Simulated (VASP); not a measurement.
Crystal: BaAs2Pd2.

```xyz
5
Lattice="-2.2655 2.2655 5.3481 2.2655 -2.2655 5.3481 2.2655 2.2655 -5.3481" Properties=species:S:1:pos:R:3 pbc="T T T"
Ba    0.0000    0.0000    0.0000
As    0.0000    0.0000    6.7592
As    0.0000    0.0000    3.9369
Pd    2.2655    0.0000    2.6740
Pd    0.0000    2.2655    2.6740
```

The cell is a database's computed one.

```yaml
Program: VASP 6.6.1
Task: relaxation of cell and atoms
Functional: PBEsol
Potentials_or_basis: VASP PAW PBE potentials, release 64 (Ba_sv, As, Pd)
Cutoff: 600 eV
k_mesh: 9 × 9 × 9
Occupations: gaussian, width 0.1 eV
Spin: no spin polarisation
```

At the start: pressure -4.6 GPa; volume 21.96 Å³/atom.

Where does the relaxation end?

Over 9 steps the energy falls by 17.3 meV/atom and the volume is 20.78 Å³/atom (-5.4 %); space group I4/mmm (No. 139, to 0.05 Å).

Step by step:
| step | energy change (eV) | largest force (eV/Å) | pressure (GPa) | volume (Å³) |
| --- | --- | --- | --- | --- |
| 1 | 0.0000 | 0.2733 | -4.56 | 109.80 |
| 2 | -0.0295 | 0.4055 | 4.35 | 100.16 |
| 3 | -0.0855 | 0.0655 | -0.05 | 104.28 |
| 4 | -0.0855 | 0.0733 | 0.05 | 104.17 |
| 5 | -0.0859 | 0.0585 | 0.05 | 104.09 |
| 6 | -0.0865 | 0.0182 | 0.07 | 103.89 |
| 7 | -0.0865 | 0.0035 | 0.08 | 103.82 |
| 8 | -0.0865 | 0.0121 | -0.15 | 104.05 |
| 9 | -0.0865 | 0.0021 | 0.00 | 103.90 |

Final structure:
```yaml
crystal:
  lattice:
    - [-2.22451, 2.22451, 5.24908]
    - [2.22451, -2.22451, 5.24908]
    - [2.22451, 2.22451, -5.24908]
  atoms:
    - { symbol: Ba, position: [0.00000, 0.00000, 0.00000] }
    - { symbol: As, position: [0.63130, 0.63130, 0.00000] }
    - { symbol: As, position: [0.36870, 0.36870, 0.00000] }
    - { symbol: Pd, position: [0.25000, 0.75000, 0.50000] }
    - { symbol: Pd, position: [0.75000, 0.25000, 0.50000] }
```

Caveat: the PAW data sets were made with another functional, which shifts forces and pressure a little.

The PBEsol cell relaxation behind this (5 atoms in its input) took 44 min on one MPI rank of Intel Xeon Platinum 8488C (Sapphire Rapids). Launch command: `mpirun -np 1 vasp_std > vasp.out`. The host was shared, so the time is rough.
